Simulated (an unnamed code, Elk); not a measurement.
**NbB₂: Fourier components of the all-electron density**

```yaml
crystal:
  lattice:
    - [3.11109, 0.00000, 0.00000]
    - [-1.55555, 2.69429, 0.00000]
    - [0.00000, 0.00000, 3.34521]
  atoms:
    - { symbol: Nb, position: [0.00000, 0.00000, 0.00000] }
    - { symbol: B, position: [0.33333, 0.66667, 0.50000] }
    - { symbol: B, position: [0.66667, 0.33333, 0.50000] }
```

Atom numbers follow the list: Nb1, B2, B3.

The cell is the one relaxed in the Materials Project (mp-450), not relaxed further here; entries there can be hypothetical.

Spin polarisation is left out, and whether a magnetic state lies lower isn't shown here.

These are results of DFT, PBE, all-electron APW+lo, Dirac cores, scalar-relativistic bands in Elk 11.2.3 with local patches, not measurements.

Settings: a Γ-centred 11×11×9 k mesh, Fermi–Dirac smearing of 0.0816 eV, R·Kmax = 8 on the mean sphere radius, lmax = 10, no spin polarisation; the unnamed code's LAPW agrees with Elk's plain run of this crystal in finding no gap (where the two part, Elk's levels and gaps are left out).

|F| is in electrons for the cell listed above (3 atoms), for atoms at rest (no thermal factor, no anomalous dispersion); h k l refer to that cell's reciprocal vectors, one member of each set of equal d and |F|.

```
  h k l  count   d (Å)  sin θ/λ (1/Å)  F modulus (e)
  0 0 1      2  3.3452          0.149          27.73
  0 1 0      6  2.6943          0.186          29.69
  0 1 1     12  2.0983          0.238          32.75
  0 0 2      2  1.6726          0.299          31.77
 2 -1 0      6  1.5555          0.321          30.62
  0 1 2     12  1.4210          0.352          24.00
 1 -2 1     12  1.4105          0.354          22.17
 2 -2 0      6  1.3471          0.371          23.48
2 -2 -1     12  1.2496          0.400          25.79
2 -1 -2     12  1.1391          0.439          26.24
  0 0 3      2  1.1151          0.448          19.51
 2 0 -2     12  1.0492          0.477              ?
  0 1 3     12  1.0303          0.485          23.30
 1 -3 0     12  1.0183          0.491              ?
  2 1 1     24  0.9742          0.513          22.57
 1 -2 3     12  0.9063          0.552          17.24
  0 3 0      6  0.8981          0.557              ?
2 -3 -2     24  0.8698          0.575          18.23
  3 0 1     12  0.8674          0.576          16.78
  0 2 3     12  0.8590          0.582          20.92
```

**Question.** Fill in the row 0 3 0.

**Answer.** |F| = 22.96 e.

**Question.** Fill in the row 2 0 -2.

**Answer.** |F| = 20.44 e.

**Question.** Fill in the row 1 -3 0.

**Answer.** |F| = 20.04 e.

**Question.** What is F(000)?

**Answer.** The number of electrons in the cell, 51.

Wall-clock with 3 atoms in the input: unnamed code, 32 s, on one thread (processor not recorded). Time covers all that its run computed. The unnamed code was a development build.
